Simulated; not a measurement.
# ScGe (Cmcm): further runs

One crystal, ScGe, is run at these levels: r2SCAN; tasks: relaxation of cell and atoms.

All numbers are computed with an electronic-structure code; they aren't measurements. Logs are shortened: lines on timing, memory, paths and dates and some standing lists are left out, and cuts for length are marked.

### 1 The crystal as given

Symmetry: Cmcm, No. 63, orthorhombic system. The conventional cell has a = 4.010 Å, b = 10.102 Å, c = 3.775 Å, α = 90.00°, β = 90.00°, γ = 90.00°. Around Ge (site symmetry m2m) lie 2 Ge at 2.61 Å and 5 Sc at 2.76 to 2.80 Å. Sc (site symmetry m2m) has 7 Ge at 2.76 to 3.04 Å as nearest neighbours.

The cell comes from a database or a generator and needn't be the stable form of this composition.

### 2 Relaxation of cell and atoms, r2SCAN, target pressure 10 GPa, at which the enthalpy is minimised

input.yaml reads:

```yaml
crystal:
  lattice:
    - [2.0048454203, -5.0508365081, 0.0]
    - [2.0048454203, 5.0508365081, 0.0]
    - [0.0, 0.0, 3.77495441]
  atoms:
    - { symbol: Ge, position: [0.41049283, 0.58950717, 0.75] }
    - { symbol: Ge, position: [0.58950717, 0.41049283, 0.25] }
    - { symbol: Sc, position: [0.13699073, 0.86300927, 0.75] }
    - { symbol: Sc, position: [0.86300927, 0.13699073, 0.25] }
hamiltonian:
  xc: r2scan
  pseudopotentials: { kind: paw }
kpoints:
  mp_grid: { grid: [7, 7, 7] }
scf:
  occupations: { method: fermi_dirac, width: 0.05 }
output:
  forces: true
  stress: true
  eigenvalues: true
relax:
  f_tol: 0.01
  max_steps: 40
  cell: { stress_tol: 0.05, p_target: 10.0 }
```

Potentials or basis: built-in PAW.

Started as:

```
dft run input.yaml --threads 2 --pin off --max-ram 5632MiB --backend cpu --events-out ev --progress --plain --runs-dir out
```

The log of the run:

```text
Warning: RAYON_NUM_THREADS=2 ignored (pool sized by the plan → 2); use --threads N
Engine: dft, aarch64-unknown-linux-gnu
Pseudopotentials: kind: paw
Pseudopotential: Ge, paw, valence charge 14, recommended cutoff 500 eV (meta_gga), Ge.paw
Pseudopotential: Sc, paw, valence charge 11, recommended cutoff 500 eV (meta_gga), Sc.paw
Functional definition: r2SCAN
  parameter k0 = 0.174
  parameter k1 = 0.065
  parameter a1 = 4.9479
  exchange = r2scan_x(k0 = k0, k1 = k1, a1 = a1)
  correlation = r2scan_c
Crystal: 4 atoms, lattice volume = 76.451 Å³
Basis set: ecut = 500 eV, 1905 PW (Γ), exchange–correlation on 160×160×120 points (64 copies of the dense FFT grid, shifted against one another)
Bands: 30, of which v1, the nominal top of the filled ones, is band 25 counted from 1 (24 counted from 0)
Symmetry: 8 space group operations
Space group: Cmcm (ITA 63), of the structure as read, at distance tolerance 4.2e-5 Å
k-points: 64 of 343
Non-local potential: Ge, projectors of the file, l = 0: 2, l = 1: 2, l = 2: 3, l = 3: 1
Non-local potential: Sc, projectors of the file, l = 0: 3, l = 1: 2, l = 2: 3, l = 3: 1
PAW form: soft (Blöchl's): semilocal exchange-correlation on the pseudo side does not see the compensation charge
PAW frozen core: Ge, regenerated for the run's functional (the file was generated under x = pbe(κ = 0.804, μ = 0.2195149727645171), c = pbe(β = 0.06672455060314922))
PAW frozen core: Sc, regenerated for the run's functional (the file was generated under x = pbe(κ = 0.804, μ = 0.2195149727645171), c = pbe(β = 0.06672455060314922))
PAW one-centre angular grid: Ge, 590 points (default); XC on 160 Gauss nodes
PAW one-centre angular grid: Sc, 590 points (default); XC on 160 Gauss nodes
Initial density: superposition of atomic densities (neutral atoms: chi_scale 0, normalization atom), corrected by the library's trained network
Initial wavefunctions: pseudopotential atomic-orbital guess
Functional: x = r2scan, c = r2scan; τ floored in thin density (d = 2e-4 eV/Å³)
SCF iter   1: F=—  HF=-12890.564357 eV  |F-HF|=—  |Δ(HF+E_count)|=         —  Δρ=1.18e-2  dr2=1.52e-1  dr2_τ=1.40e-2  ethr=1.77e-3  ⟨swp⟩=5.4  Hψ=7636  notcnv=0
preconditioner: auto → Kerker (q_TF=auto, 2.542 Å⁻¹)  [metal: Δε(μ)=0.039 eV  Ē_g=6.447 eV  σ=0.050 eV  W_gap=0.19  n_scr=26 (ndim 8)  ℏωp=15.9 eV  f_vac=0.000  D(μ)=1.79/eV (n_scr^D=8)]
SCF iter   2: F=—  HF=-12890.616089 eV  |F-HF|=—  |Δ(HF+E_count)|=   5.17e-2  Δρ=4.74e-3  dr2=2.95e-2  dr2_τ=7.56e-4  ethr=3.03e-4  ⟨swp⟩=3.5  Hψ=4341  notcnv=0  defer=1
SCF iter   3: F=—  HF=-12890.612007 eV  |F-HF|=—  |Δ(HF+E_count)|=   4.08e-3  Δρ=1.91e-3  dr2=3.67e-3  dr2_τ=1.81e-4  ethr=5.90e-5  ⟨swp⟩=2.1  Hψ=2648  notcnv=0  defer=1
SCF iter   4: F=—  HF=-12890.612475 eV  |F-HF|=—  |Δ(HF+E_count)|=   4.67e-4  Δρ=7.57e-4  dr2=4.43e-4  dr2_τ=3.40e-5  ethr=7.34e-6  ⟨swp⟩=2.6  Hψ=2984  notcnv=0  defer=1
SCF iter   5: F=—  HF=-12890.612687 eV  |F-HF|=—  |Δ(HF+E_count)|=   2.12e-4  Δρ=1.80e-4  dr2=3.35e-5  dr2_τ=7.09e-7  ethr=8.87e-7  ⟨swp⟩=3.0  Hψ=3640  notcnv=0  defer=1
SCF iter   6: F=—  HF=-12890.612716 eV  |F-HF|=—  |Δ(HF+E_count)|=   2.87e-5  Δρ=4.89e-5  dr2=1.53e-6  dr2_τ=7.28e-8  ethr=6.70e-8  ⟨swp⟩=2.8  Hψ=3213  notcnv=0  defer=1
SCF iter   7: F=—  HF=-12890.612717 eV  |F-HF|=—  |Δ(HF+E_count)|=   1.26e-6  Δρ=1.25e-5  dr2=1.91e-7  dr2_τ=3.25e-9  ethr=3.05e-9  ⟨swp⟩=2.1  Hψ=2508  notcnv=0  defer=1
SCF iter   8: F=-12890.612717 eV  HF=-12890.612717 eV  |F-HF|=1.63e-9  |Δ(HF+E_count)|=   1.24e-7  Δρ=2.50e-6  dr2=6.68e-9  dr2_τ=1.31e-10  ethr=2.00e-10  ⟨swp⟩=4.9  Hψ=6550  notcnv=0
SCF 1 converged in 8 iterations: F = -12890.612717 eV  dr2 = 6.68e-9
relax step   1: F+E_penalty+E_count = -12890.61271708 eV  Δ(F+E_penalty+E_count) = +0.000e0 eV  max|allowed force component| = 4.610e-2 eV/Å  Δτ_max = 0.0000 Å  P = -0.269 GPa  Ω = 76.451 Å³  (8 SCF iters, dr2 threshold 1.00e-7 eV, accepted)
Crystal: 4 atoms, lattice volume = 66.387 Å³
Basis set: ecut = 500 eV, 1679 PW (Γ), exchange–correlation on 160×160×120 points (64 copies of the dense FFT grid, shifted against one another)
Initial density: handed on by an earlier stage of this run
Initial wavefunctions: those handed on with the density
[... 60 lines left out ...]
SCF iter   7: F=—  HF=-12890.434548 eV  |F-HF|=—  |Δ(HF+E_count)|=   2.63e-9  Δρ=6.43e-7  dr2=5.41e-10  dr2_τ=1.32e-11  ethr=1.45e-11  ⟨swp⟩=2.0  Hψ=2366  notcnv=0
SCF iter   8: F=-12890.434548 eV  HF=-12890.434548 eV  |F-HF|=1.46e-11  |Δ(HF+E_count)|=  2.98e-10  Δρ=1.83e-7  dr2=2.40e-11  dr2_τ=6.64e-13  ethr=1.00e-12  ⟨swp⟩=3.0  Hψ=8381  notcnv=0
SCF 6 converged in 8 iterations: F = -12890.434548 eV  dr2 = 2.40e-11
relax step   6: F+E_penalty+E_count = -12890.43454835 eV  Δ(F+E_penalty+E_count) = +5.786e-3 eV  max|allowed force component| = 5.882e-3 eV/Å  Δτ_max = 0.0037 Å  P = +9.998 GPa  Ω = 69.970 Å³  energy of the carried Pulay correction = +3.407e-3 eV  (8 SCF iters, accepted)
Basis set: ecut = 500 eV, 1783 PW (Γ), exchange–correlation on 160×160×108 points (64 copies of the dense FFT grid, shifted against one another)
Initial wavefunctions: pseudopotential atomic-orbital guess (no wavefunctions were taken with the density)
iter 1 solved again at ethr=3.19e-8 eV; its pass at ethr=3.10e-3 eV (dr2=1.59e-5 eV) is discarded
SCF iter   1: F=—  HF=-12890.431613 eV  |F-HF|=—  |Δ(HF+E_count)|=         —  Δρ=1.92e-4  dr2=2.84e-6  dr2_τ=2.96e-5  ethr=3.19e-8  ⟨swp⟩=2.9  Hψ=11439  notcnv=0
preconditioner: auto → Kerker (q_TF=auto, 2.580 Å⁻¹)  [metal: Δε(μ)=0.012 eV  Ē_g=21.841 eV  σ=0.050 eV  W_gap=0.06  n_scr=26 (ndim 8)  ℏωp=30.1 eV  f_vac=0.000  D(μ)=1.84/eV (n_scr^D=12)]
SCF iter   2: F=—  HF=-12890.431620 eV  |F-HF|=—  |Δ(HF+E_count)|=   7.13e-6  Δρ=1.07e-4  dr2=1.11e-6  dr2_τ=1.17e-6  ethr=5.68e-9  ⟨swp⟩=2.0  Hψ=3251  notcnv=0
SCF iter   3: F=—  HF=-12890.431621 eV  |F-HF|=—  |Δ(HF+E_count)|=   1.57e-6  Δρ=2.46e-5  dr2=6.99e-8  dr2_τ=6.68e-8  ethr=2.22e-9  ⟨swp⟩=2.2  Hψ=3358  notcnv=0
SCF iter   4: F=—  HF=-12890.431621 eV  |F-HF|=—  |Δ(HF+E_count)|=   4.03e-8  Δρ=3.07e-6  dr2=4.08e-9  dr2_τ=7.89e-10  ethr=1.40e-10  ⟨swp⟩=2.0  Hψ=3390  notcnv=0
SCF iter   5: F=—  HF=-12890.431621 eV  |F-HF|=—  |Δ(HF+E_count)|=   2.02e-9  Δρ=9.07e-7  dr2=4.84e-10  dr2_τ=2.24e-11  ethr=8.17e-12  ⟨swp⟩=2.0  Hψ=3005  notcnv=0
SCF iter   6: F=-12890.431621 eV  HF=-12890.431621 eV  |F-HF|=1.27e-11  |Δ(HF+E_count)|=  3.71e-10  Δρ=2.07e-7  dr2=3.41e-11  dr2_τ=1.87e-12  ethr=1.00e-12  ⟨swp⟩=2.9  Hψ=6949  notcnv=0
SCF 7 converged in 6 iterations: F = -12890.431621 eV  dr2 = 3.41e-11
relax step   7: F+E_penalty+E_count = -12890.43162149 eV  Δ(F+E_penalty+E_count) = +2.927e-3 eV  max|allowed force component| = 5.490e-3 eV/Å  Δτ_max = 0.0000 Å  P = +9.972 GPa  Ω = 69.970 Å³  stress off target by 4.60e-2 GPa  SCF on the basis re-selected at this cell (its energy is not comparable with the rows above)  (6 SCF iters)
basis re-selected at this cell: Δ(F+E_penalty+E_count) = +2.927e-3 eV, ΔP = -0.025 GPa vs the last step (what re-selecting the basis moved, of the pressure what is left beyond the Pulay correction that the steps carried, after the strain that the cell walked since its last selection, with what the two solves' SCF thresholds leave and, on support functions, any second-order correction that the steps lacked; it is no measure of the basis error at this ecutwfc). The dense FFT grid was sized anew with the basis: this SCF ran on 40×40×27 points, the steps before it on 40×40×30, so part of this shift can come from that change (see relax.cell in the input reference). This SCF's stress stands 4.60e-2 GPa from its target on what of the cell is left free (relax.cell.stress_tol is 5.00e-2 GPa) and its largest allowed force component is 5.49e-3 eV/Å (relax.f_tol is 1.00e-2 eV/Å): within both
SCF converged after 6 iterations
Free energy (F): -12890.431621 eV
Harris-Foulkes:  -12890.431621 eV  (|F-HF|=1.27e-11)
Internal energy: -12890.416234 eV  (E = F + TS)
E sigma→0 (E₀):  -12890.423928 eV
Entropy (-TS):   -0.015388 eV (-3.847 meV/atom)
Fermi energy:    12.937304 eV
--- Per-component energies (eV) ---
  E_band       = -466.145200
  E_kinetic    = 756.780771
  E_local      = -5817.244426  (includes V_loc(G=0)·N_el)
  E_nonlocal   = 1003.445126
  E_hartree    = 2443.838159
  E_xc         = -345.792105
  E_vxc        = -429.188161  (∫ρ·V_xc dr)
  E_paw        = -5996.209812  (= ΣΔE_a)
  E_vpaw       = -894.276403  (= ΣTr[D̂ρ^β])
  E_aug_tail   = 0.000037  (compensation charges beyond the density's cutoff)
  E_vtau       = 26.661591  (kinetic-family band-sum trace: ∫τ·v_τ [+ j·A + Jᵃ·Aᵃ] dr)
  E_ewald      = -4932.585470
  E_core_change = -2.648515  (= ΣΔE_core)
  E_smearing   = -0.015388  (= −TS)
  E_closure    = -0.000000  (closes the sum)
  Σ components = -12890.431621   (vs F -12890.431621, Δ=0.00e0)
--- Forces (eV/Å), atoms counted from 1 ---
  atom   1  Ge     0.00000000    -0.00549030     0.00000000
  atom   2  Ge     0.00000000     0.00549030     0.00000000
  atom   3  Sc     0.00000000     0.00075992     0.00000000
  atom   4  Sc     0.00000000    -0.00075992     0.00000000
  max |Σ_I F_I| component: 1.84e-18 eV/Å
--- Stress (GPa, compression-positive) ---
        9.954005       0.000000       0.000000
        0.000000       9.986508       0.000000
        0.000000       0.000000       9.976787
  P = ⅓ Tr σ = 9.9724 GPa (99.724 kbar)
--- Band table (eV; the first three rows and the last of 64) ---
  k-point 0: bands = ["-38.3869", "-38.3433", "-16.2136", "-16.0924", "-16.0639", "-16.0561", "-15.9625", "-15.9500", "-12.0825", "-12.0216", "-11.9393", "-11.9288", "-11.9062", "-11.8651", "-11.8586", "-11.8351", "-11.8181", "-11.7870", "0.4685", "5.4989", "9.2179", "10.8562", "11.5481", "11.9936", "13.2431", "13.5574", "14.2760", "15.1074", "15.2832", "15.6058"]
  k-point 1: bands = ["-38.3838", "-38.3444", "-16.2001", "-16.0912", "-16.0760", "-16.0586", "-15.9732", "-15.9732", "-12.0742", "-12.0107", "-11.9335", "-11.9314", "-11.9110", "-11.8640", "-11.8565", "-11.8369", "-11.8169", "-11.7927", "0.7148", "5.5290", "9.3902", "9.8898", "10.8027", "12.8771", "13.0061", "13.1202", "14.1397", "15.2588", "15.4940", "15.6161"]
  k-point 2: bands = ["-38.3754", "-38.3482", "-16.1633", "-16.1002", "-16.0876", "-16.0650", "-16.0276", "-16.0040", "-12.0498", "-11.9819", "-11.9445", "-11.9215", "-11.9156", "-11.8807", "-11.8434", "-11.8397", "-11.8142", "-11.8036", "1.4357", "5.2011", "8.6841", "9.8262", "10.7322", "11.9060", "12.0414", "12.8223", "14.8841", "15.6356", "15.6734", "15.9206"]
  k-point 63: bands = ["-38.3610", "-38.3588", "-16.2095", "-16.1968", "-16.0868", "-16.0661", "-15.9831", "-15.9728", "-12.0129", "-11.9747", "-11.9382", "-11.9196", "-11.9182", "-11.9051", "-11.8378", "-11.8357", "-11.8129", "-11.8108", "2.9893", "4.2843", "7.3930", "8.5410", "11.1975", "11.6072", "12.4759", "13.0579", "14.5909", "15.2229", "15.5179", "15.8524"]
--- Relaxed structure (6 steps of the walk, 5 accepted, 1 SCFs on fresh bases) ---
  F+E_penalty+E_count = -12890.43162149 eV   max|allowed force component| = 5.490e-3 eV/Å   (the final SCF, on the basis selected at the relaxed cell)
  cell:  # Å, volume = 69.9703 Å³
    - [1.9457318602555302, -4.898130025407669, 0.0]
    - [1.9457318602555302, 4.898130025407669, 0.0]
    - [0.0, 0.0, 3.670883129422794]
  atoms:
    - { symbol: Ge, position: [0.4105663554471747, 0.5894336445528252, 0.7499999999999998] }
    - { symbol: Ge, position: [0.5894336445528252, 0.4105663554471747, 0.24999999999999994] }
    - { symbol: Sc, position: [0.13725439375424203, 0.8627456062457579, 0.7499999999999998] }
    - { symbol: Sc, position: [0.8627456062457579, 0.13725439375424203, 0.24999999999999994] }
```

It took 77 s on 2 threads of Arm Neoverse V1, shared host; peak memory 0.68 GiB.

Results:

- Free energy: -12890.4316 eV
- Relaxed volume: 17.49 Å³/atom
- Relaxed cell: a = 5.270 Å, b = 5.270 Å, c = 3.671 Å, α = 90.00°, β = 90.00°, γ = 136.67°
- Space group after relaxing (to 0.05 Å): Cmcm (No. 63)
- Energy change on relaxing (the enthalpy is what falls): +45.3 meV/atom
- Ionic steps: 6
- Pressure after relaxing: 10.0 GPa
- Largest force after relaxing: 0.005 eV/Å
- Band gap on the k mesh: none (metal or under the smearing width)

Forces on the atoms (eV/Å):
```
Ge   0.000 -0.005  0.000
Ge   0.000  0.005  0.000
Sc   0.000  0.001  0.000
Sc   0.000 -0.001  0.000
```

The path:
```
step  energy change (eV)  largest force (eV/Å)  volume (Å³)
   1              0.0000                0.0461        76.45
   2              0.4999                0.3115        66.39
   3              0.1508                0.0887        70.45
   4              0.1724                0.0240        70.07
   5              0.1782                0.0059        69.97
   6              0.1811                0.0055        69.97
```

Final structure:
```xyz
4
Lattice="1.9457 -4.8981 0.0000 1.9457 4.8981 0.0000 0.0000 0.0000 3.6709" Properties=species:S:1:pos:R:3 pbc="T T T"
Ge    1.9457    0.8761    2.7532
Ge    1.9457   -0.8761    0.9177
Sc    1.9457    3.5536    2.7532
Sc    1.9457   -3.5536    0.9177
```

Caveat: the plane-wave basis is chosen anew once the cell has moved, so the energies of steps on either side of that aren't comparable; the PAW data sets come from PBE, with cores solved anew for the run's functional, which leaves a small shift of forces and pressure.

### 3 Relaxation of cell and atoms, r2SCAN, target pressure 20 GPa, at which the enthalpy is minimised

input.yaml, as its differences from that of step 2:

```diff
@@ -24,2 +24,2 @@
   max_steps: 40
-  cell: { stress_tol: 0.05, p_target: 10.0 }
+  cell: { stress_tol: 0.05, p_target: 20.0 }
```

Potentials or basis: built-in PAW.

Started as:

```
dft run input.yaml --threads 2 --pin off --max-ram 5632MiB --backend cpu --events-out ev --progress --plain --runs-dir out
```

Run time: 79 s. Hardware: 2 threads of Arm Neoverse V1, shared host; peak memory 0.69 GiB.

Results (log left out):

```yaml
Free_energy: -12890.0268 eV
Relaxed_volume: 16.39 Å³/atom
Relaxed_cell: a = 5.160 Å, b = 5.160 Å, c = 3.597 Å, α = 90.00°, β = 90.00°, γ = 136.80°
Space_group_after_relaxing_to_0.05_Å: Cmcm (No. 63)
Energy_change_on_relaxing_the_enthalpy_is_what_falls: +146.5 meV/atom
Ionic_steps: 8
Pressure_after_relaxing: 20.0 GPa
Band_gap_on_the_k_mesh: none (metal or under the smearing width)
```

The path:
| step | energy change (eV) | largest force (eV/Å) | volume (Å³) |
| --- | --- | --- | --- |
| 1 | 0.0000 | 0.0461 | 76.45 |
| 2 | 0.5354 | 0.2692 | 66.01 |
| 3 | 0.5905 | 0.1133 | 65.50 |
| 4 | 0.5774 | 0.0539 | 65.60 |
| 5 | 0.5790 | 0.0026 | 65.59 |
| 6 | 0.5835 | 0.0022 | 65.59 |
| 7 | 0.5860 | 0.0003 | 65.57 |
| 8 | 0.5860 | 0.0003 | 65.57 |

Final structure:
```
Ge Sc
1.0
     1.89963   -4.79812    0.00000
     1.89963    4.79812    0.00000
     0.00000    0.00000    3.59683
Ge Sc
2 2
Direct
  0.41085 0.58915 0.75000
  0.58915 0.41085 0.25000
  0.13795 0.86205 0.75000
  0.86205 0.13795 0.25000
```

Levels at points of the mesh, in eV from the Fermi level:
| k point | band 23 | band 24 | band 25 | band 26 | band 27 | band 28 |
| --- | --- | --- | --- | --- | --- | --- |
| (0.00, 0.00, 0.00) | -1.39 | -1.07 | 0.33 | 0.75 | 1.43 | 2.32 |

Caveat: the plane-wave basis is chosen anew once the cell has moved, so the energies of steps on either side of that aren't comparable; the PAW data sets come from PBE, with cores solved anew for the run's functional, which leaves a small shift of forces and pressure.

### 4 Relaxation of cell and atoms, r2SCAN, target pressure 30 GPa, at which the enthalpy is minimised

input.yaml, as its differences from that of step 3:

```diff
@@ -24,2 +24,2 @@
   max_steps: 40
-  cell: { stress_tol: 0.05, p_target: 20.0 }
+  cell: { stress_tol: 0.05, p_target: 30.0 }
```

Started as:

```
dft run input.yaml --threads 2 --pin off --max-ram 5632MiB --backend cpu --events-out ev --progress --plain --runs-dir out
```

Wall time 83 s (2 threads of Arm Neoverse V1, shared host); peak memory 0.68 GiB.

It converged, with:

| Quantity | Value |
| --- | --- |
| Free energy | -12889.5087 eV |
| Relaxed volume | 15.56 Å³/atom |
| Relaxed cell | a = 5.073 Å, b = 5.073 Å, c = 3.539 Å, α = 90.00°, β = 90.00°, γ = 136.91° |
| Space group after relaxing (to 0.05 Å) | Cmcm (No. 63) |
| Energy change on relaxing (the enthalpy is what falls) | +276.0 meV/atom |
| Ionic steps | 8 |
| Pressure after relaxing | 30.0 GPa |
| Band gap on the k mesh | none (metal or under the smearing width) |

The path:
| step | energy change (eV) | largest force (eV/Å) | volume (Å³) |
| --- | --- | --- | --- |
| 1 | 0.0000 | 0.0461 | 76.45 |
| 2 | 0.5390 | 0.2140 | 65.96 |
| 3 | 1.3055 | 0.1495 | 61.19 |
| 4 | 1.0866 | 0.1696 | 62.29 |
| 5 | 1.0964 | 0.0034 | 62.23 |
| 6 | 1.1020 | 0.0027 | 62.23 |
| 7 | 1.1041 | 0.0005 | 62.22 |
| 8 | 1.1041 | 0.0005 | 62.22 |

Final structure:
```xyz
4
Lattice="1.8630 -4.7189 0.0000 1.8630 4.7189 0.0000 0.0000 0.0000 3.5387" Properties=species:S:1:pos:R:3 pbc="T T T"
Ge    1.8630    0.8403    2.6540
Ge    1.8630   -0.8403    0.8847
Sc    1.8630    3.4125    2.6540
Sc    1.8630   -3.4125    0.8847
```

Levels at points of the mesh, in eV from the Fermi level:
```
           k point  band 21  band 22  band 23  band 24  band 25  band 26  band 27  band 28  band 29  band 30
(0.00, 0.00, 0.00)    -3.80    -2.10    -1.36    -1.17     0.34     0.86     1.50     2.45     2.70     3.04
```

Caveat: the volume moved by over 15 %; the plane-wave basis is chosen anew once the cell has moved, so the energies of steps on either side of that aren't comparable; the PAW data sets come from PBE, with cores solved anew for the run's functional, which leaves a small shift of forces and pressure.

### 5 Overview

```tsv
cell	target pressure (GPa)	gap on the mesh (eV)	pressure (GPa)
relaxed to 10 GPa	10	none	10.0
relaxed to 20 GPa	20	none	20.0
relaxed to 30 GPa	30	none	30.0
```

Alike in all rows: task relaxation of cell and atoms; level r2SCAN; potentials or basis built-in PAW; no spin polarisation; k mesh 7 × 7 × 7; cutoff (eV) 500; smearing fermi-dirac 0.05 eV.

Caveats: the plane-wave basis is chosen anew once the cell has moved, so the energies of steps on either side of that aren't comparable; the PAW data sets come from PBE, with cores solved anew for the run's functional, which leaves a small shift of forces and pressure; the volume moved by over 15 % (some runs).

Total energies depend on the potentials used, so only differences within one code and one set of settings carry meaning.
